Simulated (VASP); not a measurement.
# Hf2Si (I4/mcm) in VASP: a series of runs

The runs below take Hf2Si through single point, with PBE.

Everything below comes from runs of VASP 6.6.1. Logs are shortened: lines on timing, memory, paths and dates and some standing lists are left out, and cuts for length are marked.

### Step 1. The structure

The structure is tetragonal, space group I4/mcm (No. 140). Conventional cell: a = 6.551 Å, b = 6.551 Å, c = 5.166 Å, α = 90.00°, β = 90.00°, γ = 90.00°. Hf (site symmetry m2m) is surrounded by 4 Si at 2.79 Å and 3 Hf at 2.90 to 3.11 Å. Around Si (site symmetry 422) lie 2 Si at 2.58 Å and 8 Hf at 2.79 Å.

The cell comes from a database or a generator and needn't be the stable form of this composition.

### Step 2. Single point, PBE

INCAR reads:

```
  PREC = Accurate
  ENCUT = 520
  EDIFF = 1E-6
  ISMEAR = 0
  SIGMA = 0.1
  LREAL = F
  LASPH = T
  NELM = 100
  ALGO = Normal
  ISIF = 2
  LWAVE = F
  LCHARG = F
  GGA = PE
  NBANDS = 33
```

KPOINTS reads:

```
Automatic mesh
0
Gamma
  4 4 4
```

POSCAR reads:

```
Hf2Si
1.0
   -3.2753522240      3.2753522240      2.5828233930
    3.2753522240     -3.2753522240      2.5828233930
    3.2753522240      3.2753522240     -2.5828233930
Hf Si
4 2
Direct
    0.8435136200      0.6564863800      0.5000000000
    0.3435136200      0.8435136200      0.1870272400
    0.1564863800      0.3435136200      0.5000000000
    0.6564863800      0.1564863800      0.8129727600
    0.7500000000      0.7500000000      0.0000000000
    0.2500000000      0.2500000000      0.0000000000
```

Potentials or basis: VASP PAW PBE potentials, release 64 (Hf_pv, Si).

Launch:

```
> cat potpaw_PBE.64/Hf_pv/POTCAR potpaw_PBE.64/Si/POTCAR > POTCAR
> mpirun -np 1 vasp_std > vasp.out
```

OUTCAR:

```text
PREC = Accurate
   ENCUT = 520
   EDIFF = 1E-6
   ISMEAR = 0
   LREAL = F
   LASPH = T
   NELM = 100
   ISIF = 2
   GGA = PE

 ion  position               nearest neighbor table
   1  0.844  0.656  0.500-   6 2.79   5 2.79   5 2.79   6 2.79   3 2.90   3 3.11   3 3.11   4 3.30
                             2 3.30   4 3.30   2 3.30   4 3.50   2 3.50   2 3.50   4 3.50
   2  0.344  0.844  0.187-   5 2.79   6 2.79   6 2.79   5 2.79   4 2.90   4 3.11   4 3.11   1 3.30
                             3 3.30   3 3.30   1 3.30   1 3.50   3 3.50   1 3.50   3 3.50
   3  0.156  0.344  0.500-   5 2.79   6 2.79   6 2.79   5 2.79   1 2.90   1 3.11   1 3.11   4 3.30
                             2 3.30   4 3.30   2 3.30   4 3.50   2 3.50   4 3.50   2 3.50
   4  0.656  0.156  0.813-   5 2.79   6 2.79   6 2.79   5 2.79   2 2.90   2 3.11   2 3.11   1 3.30
                             3 3.30   3 3.30   1 3.30   1 3.50   3 3.50   1 3.50   3 3.50
   5  0.750  0.750  0.000-   6 2.58   6 2.58   2 2.79   4 2.79   4 2.79   2 2.79   1 2.79   1 2.79
                             3 2.79   3 2.79
   6  0.250  0.250  0.000-   5 2.58   5 2.58   2 2.79   4 2.79   4 2.79   2 2.79   3 2.79   1 2.79
                             1 2.79   3 2.79

  LATTYP: Found a body centered tetragonal cell.
 ALAT       =     6.5507044480
 C/A-ratio  =     0.7885635548

  Lattice vectors:

 A1 = (  -3.2753522240,   3.2753522240,   2.5828233930)
 A2 = (   3.2753522240,  -3.2753522240,   2.5828233930)
 A3 = (   3.2753522240,   3.2753522240,  -2.5828233930)

Analysis of symmetry for initial positions (statically):
=====================================================================
 Subroutine PRICEL returns:
 Original cell was already a primitive cell.

 Routine SETGRP: Setting up the symmetry group for a
 body centered tetragonal supercell.

 Subroutine GETGRP returns: Found 16 space group operations
 (whereof  8 operations were pure point group operations)
 out of a pool of 16 trial point group operations.

The static configuration has the point symmetry C_4h.
 The point group associated with its full space group is D_4h.

Analysis of symmetry for dynamics (positions and initial velocities):
=====================================================================
 Subroutine PRICEL returns:
 Original cell was already a primitive cell.

 Routine SETGRP: Setting up the symmetry group for a
 body centered tetragonal supercell.

 Subroutine GETGRP returns: Found 16 space group operations
 (whereof  8 operations were pure point group operations)
 out of a pool of 16 trial point group operations.

The dynamic configuration has the point symmetry C_4h.
 The point group associated with its full space group is D_4h.

 Subroutine INISYM returns: Found 16 space group operations
 (whereof  8 operations are pure point group operations),
 and found     1 'primitive' translations

----------------------------------------------------------------------------------------

                                     Primitive cell

  volume of cell :     110.8334

  direct lattice vectors                    reciprocal lattice vectors
    -3.275352224  3.275352224  2.582823393     0.000000000  0.152655338  0.193586600
     3.275352224 -3.275352224  2.582823393     0.152655338  0.000000000  0.193586600
     3.275352224  3.275352224 -2.582823393     0.152655338  0.152655338  0.000000000

  length of vectors
     5.303474433  5.303474433  5.303474433     0.246534833  0.246534833  0.215887249

  position of ions in fractional coordinates (direct lattice)
     0.843513620  0.656486380  0.500000000
     0.343513620  0.843513620  0.187027240
     0.156486380  0.343513620  0.500000000
     0.656486380  0.156486380  0.812972760
     0.750000000  0.750000000  0.000000000
     0.250000000  0.250000000  0.000000000

  ion indices of the primitive-cell ions
   primitive index   ion index
                 1           1
                 2           2
                 3           3
                 4           4
                 5           5
                 6           6

----------------------------------------------------------------------------------------

 KPOINTS: Automatic mesh

Automatic generation of k-mesh.
 Grid dimensions read from file:
 generate k-points for:    4    4    4

 Generating k-lattice:

  Cartesian coordinates                     Fractional coordinates (reciprocal lattice)
     0.000000000  0.038163834  0.048396650     0.250000000 -0.000000000  0.000000000
     0.038163834  0.000000000  0.048396650    -0.000000000  0.250000000  0.000000000
     0.038163834  0.038163834  0.000000000     0.000000000  0.000000000  0.250000000

  Length of vectors
     0.061633708  0.061633708  0.053971812

  Shift w.r.t. Gamma in fractional coordinates (k-lattice)
     0.000000000  0.000000000  0.000000000

 Subroutine IBZKPT returns following result:
 ===========================================

 Found     13 irreducible k-points:

 Following reciprocal coordinates:
            Coordinates               Weight
  0.000000  0.000000  0.000000      1.000000
  0.250000  0.000000 -0.000000      8.000000
  0.500000  0.000000 -0.000000      4.000000
  0.250000  0.250000 -0.000000      8.000000
  0.500000  0.250000 -0.000000     16.000000
 -0.250000  0.250000  0.000000      4.000000
  0.500000  0.500000 -0.000000      2.000000
  0.250000  0.250000  0.250000      2.000000
 -0.250000  0.250000  0.250000      4.000000
  0.500000  0.500000  0.250000      4.000000
 -0.250000  0.500000  0.250000      8.000000
 -0.250000 -0.250000  0.250000      2.000000
  0.500000  0.500000  0.500000      1.000000
   k-points           NKPTS =     13   k-points in BZ     NKDIM =     13   number of bands    NBANDS=     33
   number of dos      NEDOS =    301   number of ions     NIONS =      6
   total plane-waves  NPLWV =  64000
   dimension x,y,z NGX =    40 NGY =   40 NGZ =   40
   dimension x,y,z NGXF=    80 NGYF=   80 NGZF=   80
   ions per type =               4   2
   NGX,Y,Z   is equivalent  to a cutoff of  12.54, 12.54, 12.54 a.u.
   NGXF,Y,Z  is equivalent  to a cutoff of  25.08, 25.08, 25.08 a.u.
 SYSTEM =  unknown system
   PREC   = accura    normal or accurate (medium, high low for compatibility)
   ISTART =      0    job   : 0-new  1-cont  2-samecut
   ICHARG =      2    charge: 1-file 2-atom 10-const
   ISPIN  =      1    spin polarized calculation?
   LNONCOLLINEAR =      F non collinear calculations
   LSORBIT =      F    spin-orbit coupling
   LASPH  =      T    aspherical Exc in radial PAW
   ENCUT  =  520.0 eV  38.22 Ry    6.18 a.u.   9.86  9.86  9.86*2*pi/ulx,y,z
   NELM   =    100;   NELMIN=  2; NELMDL= -5     # of ELM steps
   EDIFF  = 0.1E-05   stopping-criterion for ELM
   LREAL  =      F    real-space projection
   EDIFFG = 0.1E-04   stopping-criterion for IOM
   NSW    =      0    number of steps for IOM
   IBRION =     -1    ionic relax: 0-MD 1-quasi-New 2-CG
   NFREE  =      0    steps in history (QN), initial steepest desc. (CG)
   ISIF   =      2    stress and relaxation
   ISYM   =      2    0-nonsym 1-usesym 2-fastsym
   POTIM  = 0.5000    time-step for ionic-motion
   TEBEG  =    0.0;   TEEND  =   0.0 temperature during run
   PSTRESS=    0.0 pullay stress
   NELECT =      48.0000    total number of electrons
   NUPDOWN=      -1.0000    fix difference up-down
   EMIN   =  10.00;   EMAX   =-10.00  energy-range for DOS
   EFERMI =   0.00;   METHOD = LEGACY
   ISMEAR =     0;   SIGMA  =   0.10  broadening in eV -4-tet -1-fermi 0-gaus
   EFERMI_NEDOS =   21; number of points for ismear=-14 and -15
   IALGO  =     38    algorithm
   IMIX   =      4    mixing-type and parameters
     AMIX     =   0.40;   BMIX     =  1.00
     AMIX_MAG =   1.60;   BMIX_MAG =  1.00
  volume/ion in A,a.u.               =      18.47       124.66
  Fermi-wavevector in a.u.,A,eV,Ry     =   1.238602  2.340618 20.873162  1.534134
  Thomas-Fermi vector in A             =   2.373120
   LORBIT       =      0    0 simple, 1 ext, 2 COOP (PROOUT), +10 PAW based schemes
   GGA     = PE    functional components
   LHFCALC =     F    Hartree Fock is set to
   AEXX    =    0.0000 exact exchange contribution
   IVDW    =     0    specifies the selected vdW correction
   LEPSILON=     F    determine dielectric tensor
   LRPA    =     F    only Hartree local field effects (RPA)
 non-spin polarized calculation
 Gauss-broadening in eV      SIGMA  =   0.10
  energy-cutoff  :      520.00
  volume of cell :      110.83
 maximum number of plane-waves:      3018
   NGX = 19   NGY = 19   NGZ = 19

 number of electron      48.0000004 magnetization

 Free energy of the ion-electron system (eV)
  ---------------------------------------------------
  ext. energy  EPLUGINS =         0.00000000
  ---------------------------------------------------
  free energy    TOTEN  =       -55.01511231 eV

  energy without entropy =      -55.00135498  energy(sigma->0) =      -55.00823365

 E-fermi :   6.0486     XC(G=0): -11.5530

 val. band max:        6.0412884525   @ k =   0.2500   0.2500  -0.0000
 cond. band min:       6.0807232637   @ k =  -0.2500  -0.2500   0.2500
 fundamental gap:      0.0394348112
 Fermi energy:         6.0486086986

 k-point     1 :       0.0000    0.0000    0.0000
  band No.  band energies     occupation
      1     -24.2199      2.00000
      2     -24.2125      2.00000
      3     -24.0844      2.00000
      4     -24.0844      2.00000
      5     -24.0516      2.00000
      6     -24.0516      2.00000
[... 25 lines left out ...]
     32       9.5823      0.00000
     33      10.3924      0.00000

 k-point     2 :       0.2500    0.0000   -0.0000
  band No.  band energies     occupation
      1     -24.2714      2.00000
      2     -24.2368      2.00000
      3     -24.1411      2.00000
      4     -24.0823      2.00000
      5     -23.9775      2.00000
      6     -23.9664      2.00000
[... 25 lines left out ...]
     32      10.3365      0.00000
     33      10.6113      0.00000
[... 358 lines left out ...]
     32      10.2809      0.00000
     33      10.3487      0.00000

 k-point    13 :       0.5000    0.5000    0.5000
  band No.  band energies     occupation
      1     -24.2851      2.00000
      2     -24.2238      2.00000
      3     -24.1621      2.00000
      4     -24.0048      2.00000
      5     -24.0048      2.00000
      6     -23.9721      2.00000
[... 25 lines left out ...]
     32      10.7188      0.00000
     33      11.1748      0.00000

------------------------ aborting loop because EDIFF is reached ----------------------------------------

  FORCE on cell =-STRESS in cart. coord.  units (eV):
  Direction    XX          YY          ZZ          XY          YZ          ZX
  --------------------------------------------------------------------------------------
  -------------------------------------------------------------------------------------
  Total        0.9487104      0.9487104      1.8502347      0.0000000      0.0000000      0.0000000
  in kB       13.7142955     13.7142955     26.7464823      0.0000000      0.0000000      0.0000000
  external PRESSURE =      18.0583577 kB  Pullay stress =       0.0000000 kB

 VOLUME and BASIS-vectors are now :
 -----------------------------------------------------------------------------
  energy-cutoff  :      520.00
  volume of cell :      110.83
      direct lattice vectors                 reciprocal lattice vectors
    -3.275352224  3.275352224  2.582823393     0.000000000  0.152655338  0.193586600
     3.275352224 -3.275352224  2.582823393     0.152655338  0.000000000  0.193586600
     3.275352224  3.275352224 -2.582823393     0.152655338  0.152655338  0.000000000

 POSITION                                       TOTAL-FORCE (eV/Angst)
 -----------------------------------------------------------------------------------
      1.02510      2.25026      2.58282         0.076771     -0.076771     -0.000000
      2.25026     -1.02510      2.58282        -0.076771     -0.076771      0.000000
      2.25026      1.02510      0.00000        -0.076771      0.076771     -0.000000
      1.02510      4.30045     -0.00000         0.076771      0.076771     -0.000000
      0.00000      0.00000      3.87424        -0.000000     -0.000000     -0.000000
      0.00000      0.00000      1.29141        -0.000000     -0.000000     -0.000000
 -----------------------------------------------------------------------------------
    total drift:                               -0.000000      0.000000     -0.000000

  FREE ENERGIE OF THE ION-ELECTRON SYSTEM (eV)
  ---------------------------------------------------
  free  energy   TOTEN  =       -55.0151123143 eV

  energy  without entropy=      -55.0013549759  energy(sigma->0) =      -55.00823365
```

It took 24 s on 1 thread of Intel Xeon 6975P-C (Granite Rapids), shared host; peak memory 0.24 GiB.

Results:

```
Free energy            : -55.0151 eV
Pressure               : 1.8 GPa
Largest force          : 0.109 eV/Å
Band gap on the k mesh : none (metal or under the smearing width)
```

Forces on the atoms (eV/Å):
```
Hf   0.077 -0.077  0.000
Hf  -0.077 -0.077  0.000
Hf  -0.077  0.077  0.000
Hf   0.077  0.077  0.000
Si   0.000  0.000  0.000
Si   0.000  0.000  0.000
```

Caveat: the k mesh is coarse (spacing up to 0.39 Å⁻¹), so the values aren't converged. Spin-orbit coupling is left out, which matters for the levels of Hf.

[end of part 1 of 2]
